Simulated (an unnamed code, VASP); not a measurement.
# Cross-check of PbO between VASP and the unnamed code, part 2 of 2

Aim: how closely do two programs agree when they are given the same cell, functional and k mesh? The cell is taken from a series of runs on this material, whose earlier steps may have relaxed, scaled, displaced or heated it; both programs get it as it stands.

VASP 6.6.1 and the unnamed code.

So far. Step 2 (VASP: single point, HSE06 with D3(BJ)): The k-mesh is coarse for exact exchange; levels may shift by about 0.1 eV on a finer one.

**3. The unnamed code: single point, HSE06 with D3(BJ)**

Level of this step: the unnamed code beside VASP: Kohn-Sham DFT, plane waves, HSE06 with D3(BJ) (unnamed code).

Unnamed-code runs on PAW files that the input asks for by source.

The same cell, functional and mesh now go to the unnamed code, which takes its cutoff from its data sets.

input.yaml reads:

```yaml
crystal:
  lattice:
    - [0.0, 0.0, 5.4517]
    - [5.79079, 0.0, 0.0]
    - [0.0, 7.55512, 0.0]
  atoms:
    - { symbol: Pb, position: [0.752484, 0.474081, 0.3255086908] }
    - { symbol: Pb, position: [0.752484, 0.974081, 0.6744913092] }
    - { symbol: Pb, position: [0.252484, 0.525919, 0.6744913092] }
    - { symbol: Pb, position: [0.252484, 0.025919, 0.3255086908] }
    - { symbol: O, position: [0.86705, 0.115667, 0.4089421045] }
    - { symbol: O, position: [0.86705, 0.615667, 0.5910578955] }
    - { symbol: O, position: [0.36705, 0.384333, 0.4089421045] }
    - { symbol: O, position: [0.36705, 0.884333, 0.5910578955] }
kpoints:
  mp_grid: { grid: [2, 2, 2] }
hamiltonian:
  xc: hse06
  pseudopotentials: { kind: paw, source: dft }
  dispersion: d3bj
scf:
  occupations: { method: fixed }
  n_extra_bands: 6
  lower_state_search: "off"
  convergence: { dr2_threshold: 1.0e-09 }
output:
  eigenvalues: true
```

Started as:

```
$ dft run input.yaml --threads 8 --pin off --max-ram 18432MiB --backend cpu --events-out ev --progress --plain --runs-dir out
```

Numbers of over 12 decimals in the logs are rounded to 6 here.

The program printed:

```text
scf.n_extra_bands = 6 over 56 filled bands (N_el = 112.0): the run solves 62 bands
exact exchange: scf.exx.singularity resolves to wigner_seitz, which cuts the screened interaction at the faces of the exchange supercell's Wigner-Seitz cell, so that each pair interacts once, at the shortest of its separations (the periodic images that this leaves out come, for a point-like exchange hole, to about 0.001 eV on a filled level). The cut falls within the interaction's reach, and what an exchange supercel [...]
Engine: dft, aarch64-unknown-linux-gnu
Pseudopotentials: kind: paw
Pseudopotential: Pb, paw, valence charge 22, recommended cutoff 580 eV (normal), Pb.paw
Pseudopotential: O, paw, valence charge 6, recommended cutoff 930 eV (normal), O.paw
Functional definition: HSE06
  parameter a = 0.25
  parameter omega = 0.11/bohr
  exchange = pbe_x - a*pbe_x_sr(omega) + a*exact_x_sr(omega)
  correlation = pbe_c
davidson cushion auto → on  (no smearing: the cushion is to keep the highest requested band from converging to the state above it; pin scf.eigensolver.cushion to override)
Crystal: 8 atoms, lattice volume = 238.512 Å³
Basis set: ecut = 930 eV, 15371 PW (Γ)
Bands: 62, of which v1, the nominal top of the filled ones, is band 56 counted from 1 (55 counted from 0)
Symmetry: 4 space group operations
Space group: Pca21 (ITA 29), of the structure as read, at distance tolerance 6.2e-5 Å
k-points: 8
Non-local potential: Pb, projectors of the file, l = 0: 3, l = 1: 3, l = 2: 3, l = 3: 2
Non-local potential: O, projectors of the file, l = 0: 2, l = 1: 2, l = 2: 1
PAW form: soft (Blöchl's): semilocal exchange-correlation on the pseudo side does not see the compensation charge
PAW frozen core: Pb, regenerated for the run's functional, and the local potential with it (the file was generated under x = pbe(κ = 0.804, μ = 0.219515), c = pbe(β = 0.066725))
PAW frozen core: O, regenerated for the run's functional, and the local potential with it (the file was generated under x = pbe(κ = 0.804, μ = 0.219515), c = pbe(β = 0.066725))
PAW one-centre angular grid: Pb, 590 points (default); XC on 64 Gauss nodes
PAW one-centre angular grid: O, 110 points (default); XC on 64 Gauss nodes
Initial density: superposition of atomic densities (chi_scale 0.1, normalization cell, long waves kept (reshape's long-wave potential 0.40 eV rms))
Initial wavefunctions: pseudopotential atomic-orbital guess
Functional: x = pbe(κ = 0.804, μ = 0.219515), c = pbe(β = 0.066725), warm-up for x = pbe(κ = 0.804, μ = 0.219515) + 0.25 (exact − pbe) at short range (hse, ω = 0.207870 Å⁻¹), c = pbe(β = 0.066725); HSE06 as pw.x's `hse` composes it (authors' and Libxc's form: `xc: wpbeh`)
SCF iter   1: F=—  HF=-63443.445317 eV  |F-HF|=—  |Δ(HF+E_count)|=         —  Δρ=3.78e-2  dr2=4.05e0  ethr=1.00e-1  ⟨swp⟩=4.1  Hψ=1308  notcnv=0
preconditioner: auto → none  [insulator: Δε(μ)=3.177 eV  Ē_g=14.984 eV  n_scr=52 (ndim 8)  ℏωp=21.5 eV  f_vac=0.295]
SCF iter   2: F=—  HF=-63442.924291 eV  |F-HF|=—  |Δ(HF+E_count)|=   5.21e-1  Δρ=3.71e-2  dr2=2.40e0  ethr=3.62e-3  ⟨swp⟩=3.4  Hψ=1322  notcnv=0
SCF iter   3: F=—  HF=-63442.666394 eV  |F-HF|=—  |Δ(HF+E_count)|=   2.58e-1  Δρ=1.51e-2  dr2=8.28e-1  ethr=2.14e-3  ⟨swp⟩=3.0  Hψ=1238  notcnv=0
SCF iter   4: F=—  HF=-63442.553140 eV  |F-HF|=—  |Δ(HF+E_count)|=   1.13e-1  Δρ=6.91e-3  dr2=1.40e-1  ethr=7.39e-4  ⟨swp⟩=2.5  Hψ=1105  notcnv=0
iter 5 solved again at ethr=6.50e-6 eV; its pass at ethr=1.25e-4 eV (dr2=7.28e-3 eV) is discarded
SCF iter   5: F=—  HF=-63442.540100 eV  |F-HF|=—  |Δ(HF+E_count)|=   1.30e-2  Δρ=1.59e-3  dr2=7.27e-3  ethr=6.50e-6  ⟨swp⟩=2.9  Hψ=2278  notcnv=0
SCF iter   6: F=-63442.540262 eV  HF=-63442.540177 eV  |F-HF|=8.52e-5  |Δ(HF+E_count)|=   7.67e-5  Δρ=3.65e-4  dr2=1.46e-4  ethr=6.49e-6  ⟨swp⟩=3.0  Hψ=1181  notcnv=0
SCF 1 stopped early in 6 iterations: F = -63442.540262 eV  dr2 = 1.46e-4
  greatest PAW one-centre occupation: 1.000 electrons in one spin orbital (limit 2), on the Pb atom at site 1 (counted from 0), in its partial waves of l = 0
Initial density: handed on by an earlier stage of this run
Initial wavefunctions: those handed on with the density
Functional: x = pbe(κ = 0.804, μ = 0.219515) + 0.25 (exact − pbe) at short range (hse, ω = 0.207870 Å⁻¹), c = pbe(β = 0.066725); HSE06 as pw.x's `hse` composes it (authors' and Libxc's form: `xc: wpbeh`)
Exchange kernel: α = 0.2500, screened, ω = 0.2079 Å⁻¹, Wigner–Seitz truncation, v(0) = 978.9458 eV·Å³, q-mesh 2×2×2, nearest image of the exchange supercell L = 10.90 Å, pair-density grid 40×40×54, without the augmentation charges, whose exchange is taken in its separable form by FFT convolution over the k-point mesh (sized by the pseudopotential files, 60×60×80 at the most), smooth part of the exact exchange by density-matrix convolution
Frozen-core exchange: fock
SCF iter   1: F=—  HF=-63452.341658 eV  |F-HF|=—  |Δ(HF+E_count)|=         —  Δρ=7.65e-3  dr2=1.65e-1  ethr=1.30e-6  ⟨swp⟩=6.4  Hψ=2522  notcnv=0
preconditioner: auto → none  [insulator: Δε(μ)=3.751 eV  Ē_g=16.543 eV  n_scr=52 (ndim 8)  ℏωp=21.5 eV  f_vac=0.337]
SCF iter   2: F=—  HF=-63452.295781 eV  |F-HF|=—  |Δ(HF+E_count)|=   4.59e-2  Δρ=1.95e-3  dr2=1.02e-2  ethr=1.30e-6  ⟨swp⟩=4.1  Hψ=2002  notcnv=0
SCF iter   3: F=—  HF=-63452.331049 eV  |F-HF|=—  |Δ(HF+E_count)|=   3.53e-2  Δρ=1.14e-3  dr2=2.62e-3  ethr=1.30e-6  ⟨swp⟩=4.0  Hψ=1634  notcnv=0
SCF iter   4: F=—  HF=-63452.330311 eV  |F-HF|=—  |Δ(HF+E_count)|=   7.38e-4  Δρ=1.71e-4  dr2=1.14e-4  ethr=1.30e-6  ⟨swp⟩=3.0  Hψ=1370  notcnv=0
SCF iter   5: F=—  HF=-63452.330943 eV  |F-HF|=—  |Δ(HF+E_count)|=   6.32e-4  Δρ=1.83e-4  dr2=8.31e-5  ethr=5.09e-8  ⟨swp⟩=4.0  Hψ=1683  notcnv=0
SCF iter   6: F=-63452.330922 eV  HF=-63452.330923 eV  |F-HF|=9.52e-7  |Δ(HF+E_count)|=   1.97e-5  Δρ=1.81e-5  dr2=2.41e-6  ethr=5.09e-8  ⟨swp⟩=3.0  Hψ=1226  notcnv=0
SCF 2 stopped early in 6 iterations: F = -63452.330922 eV  dr2 = 2.41e-6
  greatest PAW one-centre occupation: 1.000 electrons in one spin orbital (limit 2), on the Pb atom at site 3 (counted from 0), in its partial waves of l = 0
hybrid outer 1: dexx = +4.315e-2 eV, tail = 3.20e-5 eV
Exchange kernel: α = 0.2500, screened, ω = 0.2079 Å⁻¹, Wigner–Seitz truncation, v(0) = 978.9458 eV·Å³, q-mesh 2×2×2, nearest image of the exchange supercell L = 10.90 Å, pair-density grid 40×40×54, without the augmentation charges, whose exchange is taken in its separable form by FFT convolution over the k-point mesh (sized by the pseudopotential files, 60×60×80 at the most), smooth part of the exact exchange by density-matrix convolution
Frozen-core exchange: fock
SCF iter   1: F=—  HF=-63452.331276 eV  |F-HF|=—  |Δ(HF+E_count)|=         —  Δρ=3.24e-5  dr2=2.44e-6  ethr=1.43e-7  ⟨swp⟩=3.4  Hψ=1268  notcnv=0
preconditioner: auto → none  [insulator: Δε(μ)=3.677 eV  Ē_g=16.474 eV  n_scr=52 (ndim 8)  ℏωp=21.5 eV  f_vac=0.342]
SCF iter   2: F=—  HF=-63452.331275 eV  |F-HF|=—  |Δ(HF+E_count)|=   3.79e-7  Δρ=1.48e-5  dr2=5.02e-7  ethr=1.88e-9  ⟨swp⟩=3.4  Hψ=1467  notcnv=0
SCF iter   3: F=—  HF=-63452.331277 eV  |F-HF|=—  |Δ(HF+E_count)|=   1.23e-6  Δρ=9.95e-6  dr2=2.40e-7  ethr=3.02e-10  ⟨swp⟩=4.6  Hψ=1317  notcnv=0  defer=2
iter 4 solved again at ethr=2.84e-12 eV; its pass at ethr=2.05e-10 eV (dr2=3.18e-9 eV) is discarded
SCF iter   4: F=—  HF=-63452.331277 eV  |F-HF|=—  |Δ(HF+E_count)|=   5.73e-8  Δρ=1.39e-6  dr2=8.47e-9  ethr=4.54e-12 (applied; sched 2.84e-12)  ⟨swp⟩=3.0  Hψ=2364  notcnv=0
SCF iter   5: F=—  HF=-63452.331277 eV  |F-HF|=—  |Δ(HF+E_count)|=   5.27e-8  Δρ=1.92e-6  dr2=1.05e-8  ethr=6.09e-12 (applied; sched 2.84e-12)  ⟨swp⟩=5.4  Hψ=1536  notcnv=0  defer=3
SCF iter   6: F=-63452.331277 eV  HF=-63452.331277 eV  |F-HF|=4.00e-10  |Δ(HF+E_count)|=   2.64e-9  Δρ=5.62e-7  dr2=9.00e-10  ethr=5.38e-12 (applied; sched 2.84e-12)  ⟨swp⟩=3.0  Hψ=1372  notcnv=0
SCF 3 converged in 6 iterations: F = -63452.331277 eV  dr2 = 9.00e-10
hybrid outer 2: dexx = +1.636e-6 eV, tail = 6.40e-9 eV, Δε = 7.68e-4 eV (about 1.04e-5 eV left of the loop's levels)
hybrid SCF converged: 2 outer / 12 inner (+6 warm-up), last move |dexx| = 1.64e-6 eV, tail = 6.40e-9 eV
Stability not checked: this state was not tested for a lower state beside it, because the functional holds exact exchange (a hybrid, or Hartree-Fock), whose exchange loop this test does not read (fock_operator; see scf.lower_state_search)
Free energy (F): -63452.331277 eV
Frozen-core exchange: fock
Harris-Foulkes:  -63452.331277 eV  (|F-HF|=4.00e-10)
Internal energy: -63452.331277 eV  (E = F + TS)
E sigma→0 (E₀):  -63452.331277 eV
Fermi energy:    4.063916 eV
--- Per-component energies (eV) ---
  E_band       = -3611.197852
  E_kinetic    = 4168.619243
  E_local      = -31337.579955  (includes V_loc(G=0)·N_el)
  E_nonlocal   = 5905.357072
  E_hartree    = 11274.110878
  E_xc         = -1047.283952
  E_vxc        = -1279.945597  (∫ρ·V_xc dr)
  E_exx        = -437.948703  (= α·E_x^exact, valence–valence)
  E_paw        = -42483.993688  (= ΣΔE_a)
  E_vpaw       = -2739.973898  (= ΣTr[D̂ρ^β])
  E_aug_tail   = -0.000009  (compensation charges beyond the density's cutoff)
  E_ewald      = -9484.930281
  E_disp       = -1.715139  (pairwise vdW)
  E_core_change = -6.966742  (= ΣΔE_core)
  E_smearing   = -0.000000  (= −TS)
  E_closure    = 0.000000  (closes the sum)
  Σ components = -63452.331277   (vs F -63452.331277, Δ=0.00e0)
--- Band table (eV; the first three rows and the last of 8) ---
  k-point 0: bands = [... 52 lower, 2.9425, 3.3317, 3.7621, 4.0639, 7.8744, 8.4902, 9.0043, 9.5073, ... 2 higher]
  k-point 1: bands = [... 52 lower, 2.9785, 3.3932, 3.7908, 3.8017, 7.9321, 9.0257, 9.1206, 9.3388, ... 2 higher]
  k-point 2: bands = [... 52 lower, 3.0015, 3.0015, 3.6166, 3.6166, 8.9250, 8.9250, 9.3034, 9.3034, ... 2 higher]
  k-point 7: bands = [... 52 lower, 3.1823, 3.1823, 3.1823, 3.1823, 7.7406, 7.7406, 7.7406, 7.7406, ... 2 higher]
```

Run time: 99 s. Hardware: 8 threads of Arm Neoverse V1, shared host; peak memory 17 GiB.

The column dr2 measures how far the density is from self-consistency, as an energy; F and HF (Harris–Foulkes) agree once it is small.

**4. Differences**

Known differences besides the potentials themselves: exact exchange at q = 0 is treated differently, which shows on coarse meshes; VASP keeps PBE cores, the unnamed code makes them for the functional; fixed occupations in the unnamed code, narrow Gaussian smearing in VASP; the data sets hold 112 valence electrons in the unnamed code (on PAW files that the input asks for by source) and 80 in VASP; the cutoff is 930 eV in the unnamed code and 520 eV in VASP; VASP takes a coarser grid for exact exchange (PRECFOCK = Fast). Total energies have different zeros and are not compared.

Compared:

```
              quantity  unnamed  VASP  difference
gap on the k mesh (eV)   3.677  3.669      +0.008
```

A gap on the mesh is an upper bound, since the band edges may lie between its points; neither run holds spin-orbit coupling, which can move the band edges of a compound of Pb.

**5. Results**

```
difference in gap on the k mesh (single point, HSE06 with D3(BJ)) : 0.0078 eV
```

What this shows: The difference in gap on the k mesh is 0.0078 eV (single point, HSE06 with D3(BJ)), within the 0.08 eV picked in this series as the mark of a large difference. The data sets hold unlike numbers of valence electrons (112 in the unnamed code and 80 in VASP), so part of the differences may come from the potentials. How closely two codes agree says nothing of how well the functional describes the real material.

[Lines on the potential files, build, host, timing and source positions are cut from VASP's logs without a mark.]

[Logs are printed without paths, hosts, clocks, repeated set-up lines and the standing remarks that a program may print on its own settings, such as how far it seeks lower states.]

[Hosts, paths, dates, database ids (printed as entryN), source tags and the programs' standing remarks are cut or masked in the printed files.]

[VASP runs that did not converge can be left out without a line of their own.]
